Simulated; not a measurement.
Runs of the program on SnO2. It takes space group R-3m (No. 166, trigonal). Conventional cell: a = 3.234 Å, b = 3.234 Å, c = 14.402 Å, α = 90.00°, β = 90.00°, γ = 120.00°. Around Sn (site symmetry -3m) lie 6 O at 2.13 Å. O (site symmetry 3m) is surrounded by 3 Sn at 2.13 Å. Measurements of this composition are mostly on another form, of space group No. 136.

```csv
task,level,cell,cutoff (eV),basis error allowed,gap on the mesh (eV),pressure (GPa),V0 of scaled cells (Å³/atom),B0 (GPa),largest force (eV/Å)
equation of state,PBEsol,as given,-,0.002 eV/atom,-,-,13.98,156,-
single point,PBE,as given,382,0.001 eV/atom,(b),(a),-,-,0.14
equation of state,r2SCAN,as given,-,0.002 eV/atom,-,-,13.83,170,-
single point,PBE,"atoms moved at random, drawn with an rms of 0.05 Å",412,0.001 eV/atom,1.92,0.1,-,-,1.02
```

Alike in all rows: potentials or basis all-electron LAPW, scalar-relativistic; no spin polarisation; k mesh 10 × 10 × 10; smearing fermi-dirac 0.05 eV.

Task: Fill in the values left out.

Result: (a) -0.6; (b) 1.94.

Caveats: the cell was scaled at fixed shape and fractional positions, which overstates the stiffness of a crystal with free parameters, most of all of layers and chains (some runs); spin-orbit coupling is left out, which moves the levels of the heavy elements (some runs).

A k mesh can miss the band edges, and the runs leave out spin-orbit coupling on Sn.

Wall time of the runs with 3 atoms in the input: PBE single point (2 runs), 32 s to 4.6 min each on 2 threads of Arm Neoverse V1; PBEsol equation of state, 2.9 min on 2 threads of Intel Xeon at 2.7 GHz; r2SCAN equation of state, 3.7 min on 2 threads of Intel Xeon at 2.7 GHz. This isn't a like-for-like benchmark. The hosts were shared, and the program was a development build.
